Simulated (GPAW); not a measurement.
# HgS (Fm-3m) in GPAW: further runs

The runs below take HgS through band structure, equation of state, single point, with LDA, PBE+D3, TB-mBJ, RPBE.

All numbers are computed with GPAW 26.7.0; they aren't measurements. Logs are shortened: lines on timing, memory, paths and dates and some standing lists are left out, and cuts for length are marked. The log counts tension as positive stress, the text compression.

### Step 1. The crystal as given

Symmetry: Fm-3m, No. 225, cubic system. The conventional cell has a = 5.582 Å, b = 5.582 Å, c = 5.582 Å, α = 90.00°, β = 90.00°, γ = 90.00°. Hg (site symmetry m-3m) is surrounded by 6 S at 2.79 Å. Around S (site symmetry m-3m) lie 6 Hg at 2.79 Å.

Measurements of this composition are mostly on another form, of space group No. 152.

### Step 2. Band structure, LDA

run.py

```python
from ase.dft.bandgap import bandgap
from ase.io import read, write
from ase.units import GPa
from gpaw import GPAW, PW

atoms = read('HgS.xyz')

calc = GPAW(mode=PW(600),
            xc='LDA',
            kpts={'size': (7, 7, 7), 'gamma': True},
            occupations={'name': 'fermi-dirac', 'width': 0.05},
            setups={'S': 'v3'},
            nbands=-9,
            convergence={'density': 1e-05, 'energy': 1e-05},
            maxiter=150,
            txt='gpaw.txt')
atoms.calc = calc
energy = atoms.get_potential_energy()
forces = atoms.get_forces()
stress = atoms.get_stress()
calc.write('gs.gpw')
write('result.traj', atoms)
print(f'Energy: {energy:.6f} eV')
print('Forces (eV/A):')
print(forces.round(4))
print('Stress (GPa):', (stress / GPa).round(3))
print('Fermi level:', round(calc.get_fermi_level(), 4), 'eV')
print(f'Gap: {bandgap(calc)[0]:.4f} eV, direct: {bandgap(calc, direct=True)[0]:.4f} eV')

path = atoms.cell.bandpath('GXWKGLUWLK,UX', npoints=100, eps=1e-4)
bs_calc = calc.fixed_density(kpts=path, symmetry='off', nbands=-19,
                             convergence={'bands': 'CBM+6.0', 'eigenstates': 1e-6}, txt='bands.txt')
bs = bs_calc.band_structure()
bs.write('bs.json')
print(f'Gap on the path: {bandgap(bs_calc)[0]:.4f} eV')
```

HgS.xyz

```xyz
2
Lattice="0.0000000000 2.7907650000 2.7907650000 2.7907650000 0.0000000000 2.7907650000 2.7907650000 2.7907650000 0.0000000000" Properties=species:S:1:pos:R:3 pbc="T T T"
Hg     0.0000000000      0.0000000000      0.0000000000
S      2.7907650000      2.7907650000      2.7907650000
```

Potentials or basis: the program's PAW data sets (release 1.2.1) made for this functional, newer versions, pw.

On the command line:

```console
> OMP_NUM_THREADS=1 python run.py
```

gpaw.txt:

```text
__  _  _
 | _ |_)|_||  |
 |__||  | ||/\| - 26.7.0

Input parameters:
  mode=PW(ecut=600.0),
  convergence={'density': 1e-05, 'energy': 1e-05},
  kpts=MonkhorstPack(size=(7, 7, 7), gamma=True),
  maxiter=150,
  nbands=-9,
  occupations=Occupations(name='fermi-dirac', width=0.05),
  setups={'S': 'v3'},
  xc=XC(name='LDA')

Diagonalizing LCAO Hamiltonian
Converting LCAO to pw mode

                S

       Hg

Atoms  # Å, Bohr magnetons
|   | symbol |        x |        y |        z |    initial magnetic moments |
|---|--------|----------|----------|----------|-----------------------------|
| 0 |     Hg | 0.000000 | 0.000000 | 0.000000 | ( 0.0000,  0.0000,  0.0000) |
| 1 |      S | 2.790765 | 2.790765 | 2.790765 | ( 0.0000,  0.0000,  0.0000) |

Unit cell  # Å
| periodic |        x |        y |        z |  lengths |    angles |
|----------|----------|----------|----------|----------|-----------|
|      yes | 0.000000 | 2.790765 | 2.790765 | 3.946738 | 60.000000 |
|      yes | 2.790765 | 0.000000 | 2.790765 | 3.946738 | 60.000000 |
|      yes | 2.790765 | 2.790765 | 0.000000 | 3.946738 | 60.000000 |

Number of symmetries: 48
Symmetry operations  # r_c * U_cc + t_c -> r_c
|    | kind |            matrix            |
|----|------|------------------------------|
|  0 |  σ   |  1, 0, 0,  1, 0,-1,  1,-1, 0 |
|  1 |  C2  |  1, 0, 0,  1,-1, 0,  1, 0,-1 |
|  2 |  E   |  1, 0, 0,  0, 1, 0,  0, 0, 1 |
|  3 |  σ   |  1, 0, 0,  0, 0, 1,  0, 1, 0 |
|  4 |  C4  |  1, 0,-1,  1, 0, 0,  1,-1, 0 |
|  5 |  S6  |  1, 0,-1,  1,-1, 0,  1, 0, 0 |
|  6 |  σ   |  1, 0,-1,  0, 1,-1,  0, 0,-1 |
|  7 |  C3  |  1, 0,-1,  0, 0,-1,  0, 1,-1 |
|  8 |  S6  |  1,-1, 0,  1, 0, 0,  1, 0,-1 |
|  9 |  C4  |  1,-1, 0,  1, 0,-1,  1, 0, 0 |
| 10 |  C3  |  1,-1, 0,  0,-1, 1,  0,-1, 0 |
| 11 |  σ   |  1,-1, 0,  0,-1, 0,  0,-1, 1 |
| 12 |  σ   |  0, 1, 0,  1, 0, 0,  0, 0, 1 |
| 13 |  C4  |  0, 1, 0,  0, 1,-1, -1, 1, 0 |
| 14 |  C3  |  0, 1, 0,  0, 0, 1,  1, 0, 0 |
| 15 |  S6  |  0, 1, 0, -1, 1, 0,  0, 1,-1 |
| 16 |  C2  |  0, 1,-1,  1, 0,-1,  0, 0,-1 |
| 17 |  σ   |  0, 1,-1,  0, 1, 0, -1, 1, 0 |
| 18 |  S4  |  0, 1,-1,  0, 0,-1,  1, 0,-1 |
| 19 |  C4  |  0, 1,-1, -1, 1, 0,  0, 1, 0 |
| 20 |  C3  |  0, 0, 1,  1, 0, 0,  0, 1, 0 |
| 21 |  σ   |  0, 0, 1,  0, 1, 0,  1, 0, 0 |
| 22 |  S6  |  0, 0, 1,  0,-1, 1, -1, 0, 1 |
| 23 |  C4  |  0, 0, 1, -1, 0, 1,  0,-1, 1 |
| 24 |  S4  |  0, 0,-1,  1, 0,-1,  0, 1,-1 |
| 25 |  C3  |  0, 0,-1,  0, 1,-1,  1, 0,-1 |
| 26 |  C2  |  0, 0,-1,  0,-1, 0, -1, 0, 0 |
| 27 |  S6  |  0, 0,-1, -1, 0, 0,  0,-1, 0 |
| 28 |  S4  |  0,-1, 1,  1,-1, 0,  0,-1, 0 |
| 29 |  C4  |  0,-1, 1,  0, 0, 1, -1, 0, 1 |
| 30 |  C2  |  0,-1, 1,  0,-1, 0,  1,-1, 0 |
| 31 |  σ   |  0,-1, 1, -1, 0, 1,  0, 0, 1 |
| 32 |  C3  |  0,-1, 0,  1,-1, 0,  0,-1, 1 |
| 33 |  S6  |  0,-1, 0,  0, 0,-1, -1, 0, 0 |
| 34 |  S4  |  0,-1, 0,  0,-1, 1,  1,-1, 0 |
| 35 |  C2  |  0,-1, 0, -1, 0, 0,  0, 0,-1 |
| 36 |  C2  | -1, 1, 0,  0, 1, 0,  0, 1,-1 |
| 37 |  S6  | -1, 1, 0,  0, 1,-1,  0, 1, 0 |
| 38 |  S4  | -1, 1, 0, -1, 0, 1, -1, 0, 0 |
| 39 |  C3  | -1, 1, 0, -1, 0, 0, -1, 0, 1 |
| 40 |  S6  | -1, 0, 1,  0, 0, 1,  0,-1, 1 |
| 41 |  C2  | -1, 0, 1,  0,-1, 1,  0, 0, 1 |
| 42 |  C3  | -1, 0, 1, -1, 1, 0, -1, 0, 0 |
| 43 |  S4  | -1, 0, 1, -1, 0, 0, -1, 1, 0 |
| 44 |  C2  | -1, 0, 0,  0, 0,-1,  0,-1, 0 |
| 45 |  i   | -1, 0, 0,  0,-1, 0,  0, 0,-1 |
| 46 |  σ   | -1, 0, 0, -1, 1, 0, -1, 0, 1 |
| 47 |  C2  | -1, 0, 0, -1, 0, 1, -1, 1, 0 |

BZ-sampling:
  Number of BZ points: 343
  Number of IBZ points: 20

  Monkhorst-Pack size: [7, 7, 7]
  Monkhorst-Pack shift: [0, 0, 0]

K-points  # in reciprocal-cell coordinates
|     |                                coordinates |     weight |
|-----|--------------------------------------------|------------|
|   0 | (  0.00000000,   0.00000000,   0.00000000) | 0.00291545 |
|   1 | (  0.14285714,   0.14285714,   0.00000000) | 0.01749271 |
|   2 | (  0.14285714,   0.14285714,   0.14285714) | 0.02332362 |
|   3 | (  0.28571429,   0.14285714,   0.14285714) | 0.03498542 |
|   4 | (  0.28571429,   0.28571429,   0.00000000) | 0.01749271 |
|   5 | (  0.28571429,   0.28571429,   0.14285714) | 0.06997085 |
|   6 | (  0.28571429,   0.28571429,   0.28571429) | 0.02332362 |
|   7 | (  0.42857143,  -0.28571429,  -0.28571429) | 0.03498542 |
|   8 | (  0.42857143,   0.28571429,  -0.42857143) | 0.13994169 |
|   9 | (  0.42857143,   0.28571429,  -0.28571429) | 0.06997085 |
| ... |                                            |            |
|  19 | (  0.42857143,   0.42857143,   0.42857143) | 0.02332362 |

Plane wave coefficients: 1464
Cutoff: 600.0 eV

Spin-components: 1 (collinear spins)
Bands:           21
Projectors:      11
Spin-degeneracy: 2
Datatype:        complex128

Parallelization:
  kpt:    1
  domain: 1
  band:   1

Density:
  Valence electrons: 24.0
  Components: 1
  Grid points: [24 24 24]
  Charge: 0.0  # |e|

Potential:
  Grid points: [24 24 24]

species:
  Hg:
    name:    Mercury
    Z:       80.0
    valence: 18
    core:    62
    charge:  0.0  # [|e|]
    compensation charges:
      type: gauss
      rc: 0.41  # [Å]
      lmax: 2
    cutoffs:
      filter: 2.17  # [Å]
      core: 2.06  # [Å]
    projectors
    | kind |    occ | energy [eV] | rcut [Å] |
    |------|--------|-------------|----------|
    |   6s |  2.000 |      -7.094 |    1.307 |
    |   5p |  6.000 |     -66.817 |    1.291 |
    |   6p |  0.000 |      -1.195 |    1.291 |
    |   5d | 10.000 |     -10.099 |    1.302 |
    |    s |        |      20.118 |    1.307 |
    |    d |        |      17.112 |    1.302 |

    Using partial waves for Hg as LCAO basis

  S:
    name:    Sulfur
    Z:       16.0
    valence: 6
    core:    10
    charge:  0.0  # [|e|]
    compensation charges:
      type: gauss
      rc: 0.26  # [Å]
      lmax: 2
    cutoffs:
      filter: 2.13  # [Å]
      core: 1.67  # [Å]
    projectors
    | kind |    occ | energy [eV] | rcut [Å] |
    |------|--------|-------------|----------|
    |   3s |  2.000 |     -17.281 |    1.217 |
    |   3p |  4.000 |      -7.107 |    0.953 |
    |    s |        |       9.931 |    1.217 |
    |    p |        |      20.105 |    0.953 |
    |    d |        |       0.000 |    0.847 |

    Using partial waves for S as LCAO basis

Reference energy: -543690.448411  # eV

eigensolver:
  PPCG
  Converge bands: occupied
  niter=2

density mixing:
  MSR1-Mixer
  Pratt-step length: 0.05
  Maximum mixing coefficient: 0.75
  Old densities: 10
  SVD Regularization: 0.005
  Good broyden scale: 1.0
  Trust region scale: 1.0
  Backstep threshold: 4.0
  History deletion threshold: 6.0
  Fourier metric: weight=20.0, sigma=0.015

occupation numbers:
  Fermi-Dirac:
    width: 0.0500  # eV

poisson solver:
  ecut: 4800.0  # eV

xc functional:
  name: None

convergence criteria:
- Maximum integral of absolute [dens]ity change: 1e-05 electrons / valence electron
- Maximum [total energy] change in last 3 cyles: 1e-05 eV / valence electron
- Maximum integral of absolute [eigenst]ate change: 4e-08 eV^2 / valence electron
maximum number of iterations: 150

SCF iterations
|iter     | |      energy | eigst |  dens |
|---------|-|-------------|-------|-------|
|iter:   1| |   -6.808563 | -0.24 |       |
|iter:   2| |   -6.722608 | -2.07 | -1.32 |
|iter:   3| |   -6.483320 | -2.11 | -1.36 |
|iter:   4| |   -6.493386 | -2.83 | -1.88 |
|iter:   5| |   -6.496878 | -3.56 | -2.29 |
|iter:   6| |   -6.497067 | -5.09 | -3.39 |
|iter:   7| |   -6.497093c| -5.62 | -3.79 |
|iter:   8| |   -6.497093c| -7.69c| -4.53 |
|iter:   9| |   -6.497093c| -8.18c| -5.11c|

Converged in 9 steps
Energy contributions relative to reference atoms: (reference = -543690.448411)

Energy contributions:
  Kinetic:          22.745008
  Coulomb:         -18.200041
  Zero:             -2.299871
  External:          0.000000
  Xc:               -8.737976
  Entropy:          -0.008425
  Spinorbit:         0.000000
  ----------------------------
  Free energy:      -6.501305
  Extrapolated:     -6.497093

dipole moment: (-19.199676, -19.199676, -19.199676)  # |e|*Ang

Fermi level: 5.481
Eigenvalues  # (at kpt = [0.000, 0.000, 0.000])
| band index |      eig [eV] | occ [0-2] |
|------------|---------------|-----------|
|          0 |       -57.287 |     2.000 |
|        ... |               |           |
|          5 |        -0.903 |     2.000 |
|          6 |        -0.902 |     2.000 |
|          7 |        -0.902 |     2.000 |
|          8 |        -0.902 |     2.000 |
|          9 |         4.196 |     2.000 |
|         10 |         4.196 |     2.000 |
[... 8 lines left out ...]
|         19 |        16.144 |     0.000 |
|         20 |        17.897 |     0.000 |

No gap
No difference between direct/indirect transitions

Forces  # eV/Ang
|        x |        y |        z |
|----------|----------|----------|
| -0.00000 | -0.00000 |  0.00000 |  # Hg   0
|  0.00000 | -0.00000 | -0.00000 |  # S    1

Stress tensor  # eV/Ang^3
|         x |         y |         z |
|-----------|-----------|-----------|
|  0.040969 | -0.000000 | -0.000000 |
| -0.000000 |  0.040969 |  0.000000 |
| -0.000000 |  0.000000 |  0.040969 |

# Writing to gs.gpw (mode='')
```

It took 52 s on 1 thread of Arm Neoverse V2, shared host; peak memory 0.28 GiB.

Results:

```yaml
Free_energy: -6.5013 eV
Pressure: -6.6 GPa
Band_gap_along_the_path: none (metal or under the smearing width)
```

Levels at the corners of the path, in eV from the Fermi level:
| point | band 8 | band 9 | band 10 | band 11 | band 12 | band 13 | band 14 | band 15 | band 16 |
| --- | --- | --- | --- | --- | --- | --- | --- | --- | --- |
| Γ | -6.38 | -6.38 | -1.29 | -1.29 | -1.29 | -1.03 | 9.39 | 9.39 | 9.39 |
| X | -5.95 | -5.36 | -4.45 | -2.53 | -2.53 | -1.76 | 6.49 | 8.71 | 10.26 |
| W | -5.95 | -5.55 | -3.70 | -3.33 | -3.33 | 2.09 | 6.07 | 7.14 | 7.14 |
| K | -6.01 | -5.74 | -4.15 | -3.72 | -1.55 | 0.72 | 6.17 | 7.76 | 8.19 |
| Γ | -6.38 | -6.38 | -1.29 | -1.29 | -1.29 | -1.03 | 9.39 | 9.39 | 9.39 |
| L | -6.06 | -6.06 | -4.98 | 0.06 | 0.06 | 2.90 | 4.66 | 5.38 | 5.38 |
| U | -6.01 | -5.74 | -4.15 | -3.72 | -1.55 | 0.72 | 6.17 | 7.76 | 8.19 |
| W | -5.95 | -5.55 | -3.70 | -3.33 | -3.33 | 2.09 | 6.07 | 7.14 | 7.14 |
| L | -6.06 | -6.06 | -4.98 | 0.06 | 0.06 | 2.90 | 4.66 | 5.38 | 5.38 |
| K | -6.01 | -5.74 | -4.15 | -3.72 | -1.55 | 0.72 | 6.17 | 7.76 | 8.19 |
| U | -6.01 | -5.74 | -4.15 | -3.72 | -1.55 | 0.72 | 6.17 | 7.76 | 8.19 |
| X | -5.95 | -5.36 | -4.45 | -2.53 | -2.53 | -1.76 | 6.49 | 8.71 | 10.26 |

Caveat: spin-orbit coupling is left out, which moves the levels of the heavy elements.

### Step 3. Equation of state, PBE+D3

run.py

```python
from ase import Atoms
from ase.calculators.mixing import SumCalculator
from ase.eos import EquationOfState
from ase.io import Trajectory
from ase.units import GPa
from dftd3.ase import DFTD3
from gpaw import GPAW, PW

atoms = Atoms(['Hg', 'S'],
              cell=[[0.0, 2.790765, 2.790765],
                    [2.790765, 0.0, 2.790765],
                    [2.790765, 2.790765, 0.0]],
              scaled_positions=[[0.0, 0.0, 0.0],
                                [0.5, 0.5, 0.5]],
              pbc=True)

traj = Trajectory('eos.traj', 'w')
volumes, energies = [], []
for x in [0.94, 0.96, 0.98, 1.0, 1.02, 1.04, 1.06]:
    a = atoms.copy()
    a.set_cell(atoms.cell * x**(1 / 3), scale_atoms=True)
    calc = GPAW(mode=PW(600),
                xc='PBE',
                kpts={'size': (7, 7, 7), 'gamma': True},
                occupations={'name': 'fermi-dirac', 'width': 0.05},
                nbands=18,
                convergence={'density': 1e-05, 'energy': 1e-05},
                maxiter=150,
                txt=f'eos-{x:.2f}.txt')
    a.calc = SumCalculator([calc, DFTD3(method='pbe', damping='d3zero')])
    energies.append(a.get_potential_energy())
    volumes.append(a.get_volume())
    p = -a.get_stress()[:3].mean() / GPa
    calc.write(f'eos-{x:.2f}.gpw')
    traj.write(a)
    print(f'{x:.2f} {volumes[-1]:10.4f} A^3 {energies[-1]:14.6f} eV {p:9.3f} GPa', flush=True)

v0, e0, B = EquationOfState(volumes, energies, eos='birchmurnaghan').fit()
print(f'V0 = {v0:.4f} A^3, E0 = {e0:.6f} eV, B0 = {B / GPa:.2f} GPa')
```

Potentials or basis: GPAW PAW data sets (gpaw-data 1.2.1), pw.

On the command line:

```console
> OMP_NUM_THREADS=1 python run.py
```

Wall time 76 s (1 thread of Arm Neoverse V2, shared host); peak memory 0.25 GiB.

The run converged. Its results:

| Item | Value |
| --- | --- |
| Equilibrium volume | 20.95 Å³/atom |
| Bulk modulus | 79 GPa |
| Pressure derivative of the bulk modulus | 5.5 |

Energy against volume, from the lowest point:
```csv
volume (Å³/atom),energy (meV/atom)
20.431,3.23
20.866,0.00
21.301,1.36
21.736,6.72
22.170,15.61
22.605,27.56
23.040,42.17
```

Spin-orbit coupling is left out, which matters for the levels of Hg.

### Step 4. Single point, TB-mBJ

run.py

```python
from ase import Atoms
from ase.dft.bandgap import bandgap
from ase.io import write
from gpaw import GPAW, PW

atoms = Atoms(['Hg', 'S'],
              cell=[[0.0, 2.790765, 2.790765],
                    [2.790765, 0.0, 2.790765],
                    [2.790765, 2.790765, 0.0]],
              scaled_positions=[[0.0, 0.0, 0.0],
                                [0.5, 0.5, 0.5]],
              pbc=True)

calc = GPAW(mode=PW(600),
            xc='TB09',
            kpts={'size': (7, 7, 7), 'gamma': True},
            occupations={'name': 'fermi-dirac', 'width': 0.05},
            nbands=18,
            convergence={'density': 1e-05, 'energy': 1e-05},
            eigensolver='cg',
            maxiter=150,
            txt='gpaw.txt')
atoms.calc = calc
energy = atoms.get_potential_energy()
calc.write('gs.gpw')
write('result.traj', atoms)
print('Fermi level:', round(calc.get_fermi_level(), 4), 'eV')
print(f'Gap: {bandgap(calc)[0]:.4f} eV, direct: {bandgap(calc, direct=True)[0]:.4f} eV')
```

Potentials or basis: GPAW PAW data sets for LDA (gpaw-data 1.2.1), pw.

On the command line:

```console
> OMP_NUM_THREADS=1 python run.py
```

Run time: 43 s. Hardware: 1 thread of Arm Neoverse V2, shared host; peak memory 0.3 GiB.

Results (log left out):

| Property | Result |
| --- | --- |
| Band gap on the k mesh | none (metal or under the smearing width) |

Levels at points of the mesh, in eV from the Fermi level:
```
           k point  band 8  band 9  band 10  band 11  band 12  band 13  band 14
(0.00, 0.00, 0.00)   -6.37   -6.37    -1.24    -1.24    -1.24     0.15     9.69
```

Caveat: a model potential gives levels but no total energy; the PAW data sets were made with another functional, which shifts forces and pressure a little. The run has no spin-orbit coupling, so splittings on Hg are missing.

(Part 1 of 2 ends here.)
